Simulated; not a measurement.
## ZnO with nitrogen replacing O, one structure, two calculations

Cell: a supercell of ZnO (wurtzite type, P6_3mc) built from a structure deposited in the COD, with the ions relaxed around the defect (PBE).

```xyz
48
Lattice="6.4986 0.0000 0.0000 -4.8740 8.4419 0.0000 0.0000 0.0000 10.4114" Properties=species:S:1:pos:R:3 pbc="T T T"
Zn    0.0583    1.8433    2.5811
Zn    0.0050    1.8678    7.7777
Zn   -1.6231    4.6935    2.6072
Zn   -1.6245    4.6918    7.8226
Zn   -3.2524    7.5655    2.5783
Zn   -3.2504    7.5120    7.7762
Zn    3.1897    1.8444    2.5797
Zn    3.2444    1.8699    7.7767
Zn    1.6217    4.6634    2.5905
Zn    1.6247    4.6922    7.8241
Zn    0.0034    7.5286    2.5678
Zn    0.0015    7.5061    7.8270
Zn    1.6245    0.9378    0.0713
Zn    1.6250    0.9355    5.1309
Zn   -0.0004    3.7294    0.0117
Zn   -0.0015    3.7519    5.2044
Zn   -1.6409    6.5783    0.0167
Zn   -1.6169    6.5719    5.1984
Zn    4.8746    0.9611    0.0146
Zn    4.8733    0.9341    5.1844
Zn    3.2497    3.7277    0.0109
Zn    3.2508    3.7582    5.2007
Zn    1.6415    6.5770    0.0186
Zn    1.6174    6.5609    5.1913
N     1.6241    0.9345    1.9842
O     1.6251    0.9370    7.1390
O    -0.0182    3.7617    1.9862
O     0.0006    3.7617    7.1911
O    -1.6165    6.5531    1.9906
O    -1.6140    6.5634    7.1867
O     4.8736    0.9636    1.9874
O     4.8736    0.9241    7.1739
O     3.2662    3.7679    1.9871
O     3.2488    3.7645    7.1886
O     1.6173    6.5350    1.9937
O     1.6143    6.5609    7.1818
O    -0.0167    1.8903    4.6095
O    -0.0062    1.8784    9.7399
O    -1.6216    4.6958    4.5979
O    -1.6246    4.6924    9.7984
O    -3.2505    7.4741    4.6077
O    -3.2503    7.4934    9.7408
O     3.2659    1.8937    4.6089
O     3.2557    1.8778    9.7396
O     1.6216    4.6840    4.5859
O     1.6246    4.6891    9.8015
O     0.0017    7.5014    4.5694
O     0.0016    7.5070    9.8052
```

Atom numbers follow the list; atoms alike are taken as one site, whose name carries the number of the first.

First run. The numbers come from a DFT calculation (PBE, plane waves and PAW, scalar-relativistic, 420 eV cutoff, Γ-centred 3×2×2 k-points, Fermi–Dirac smearing 0.01 eV, cell charge -1).

| site | atom | V_zz (10²¹ V/m²) | η |
| --- | --- | --- | --- |
| Zn1 | 1 | -6.86 | 0.27 |
| Zn3 | 3 | 1.48 | 0.07 |
| Zn5 | 5 | -6.90 | 0.21 |
| Zn7 | 7 | -6.88 | 0.27 |
| Zn13 | 13 | -6.48 | 0.03 |
| N | 25 | -0.39 | 0.77 |
| O31 | 31 | -1.33 | 0.36 |
| O33 | 33 | -0.93 | 0.10 |
| O35 | 35 | -0.78 | 0.29 |
| O38 | 38 | -0.90 | 0.31 |
| O40 | 40 | 0.16 | 0.82 |
| O42 | 42 | -0.98 | 0.03 |
| O44 | 44 | -0.90 | 0.32 |
| O47 | 47 | -0.55 | 0.21 |

Second run. The same atoms and settings, except that the functional is r2SCAN and the cutoff is 500 eV.

Problem. What does the second run give?

Solution. 

| site | atom | V_zz | η | change of V_zz |
| --- | --- | --- | --- | --- |
| Zn1 | 1 | -7.17 | 0.26 | -0.31 |
| Zn3 | 3 | 1.50 | 0.07 | +0.02 |
| Zn5 | 5 | -7.22 | 0.20 | -0.32 |
| Zn7 | 7 | -7.19 | 0.26 | -0.31 |
| Zn13 | 13 | -6.81 | 0.03 | -0.33 |
| N | 25 | -0.39 | 0.74 | 0.00 |
| O31 | 31 | -1.41 | 0.33 | -0.08 |
| O33 | 33 | -0.92 | 0.15 | +0.01 |
| O35 | 35 | -0.78 | 0.24 | 0.00 |
| O38 | 38 | -0.92 | 0.29 | -0.02 |
| O40 | 40 | 0.16 | 0.96 | 0.00 |
| O42 | 42 | -1.00 | 0.03 | -0.02 |
| O44 | 44 | -0.92 | 0.30 | -0.02 |
| O47 | 47 | -0.54 | 0.21 | +0.01 |

The largest change of V_zz along a kept axis is on Zn13, from -6.48 to -6.81. In per cent, |V_zz| changes by +2 to +5 on Zn, -2 to +6 on O (all sites that start above 0.5). On O46 (not in the table) the largest principal value lies along another axis in the second run, so the two V_zz can't be compared directly. The table leaves out 34 of the 48 sites, with |V_zz| up to 2.09; their tensors move by 0.06 at most along any direction. The statements above cover all sites.

The defect repeats with the cell of 48 atoms, so it feels its images: sites between two images don't show the values beside a lone defect, and zeros or small values of η there can come from the images' arrangement. O and Zn carry a gradient in the pure host already, so the values there aren't the defect's effect alone. The shape of the repeated cell lowers the symmetry of the defect's site from 3m to 1, so η and the spread among like neighbours partly reflect the cell. A uniform background compensates the cell's charge.
For the first run: The gap on the mesh is only 0.16 eV, so the electronic state itself may be unsound. With a gap of 0.2 eV on this mesh, small gradients can still move by 0.1 × 10²¹ V/m² or more as the k-mesh gets denser. The cell keeps the host's lattice, and with the defect in it the PBE pressure is 5 GPa (in a charged cell this depends on the convention for the mean potential).
For the second run: With these PAW files V_zz is typically within 2 to 3 % of all-electron values, but misses above 10 % occur on Zn. With a gap of 0.5 eV on this mesh, small gradients can still move by 0.1 × 10²¹ V/m² or more as the k-mesh gets denser.

Cost: of two timed runs behind this (inputs of 48 atoms), the shorter needed 2.5 min of wall time and the longer 4.1 min, on 4 threads of Arm Neoverse V1. Launch command: `dft run input.yaml --threads 4 --pin off --max-ram 8192MiB --backend cpu --events-out ev --progress --plain --runs-dir out`. The machines were shared with other jobs. The program was a development build.
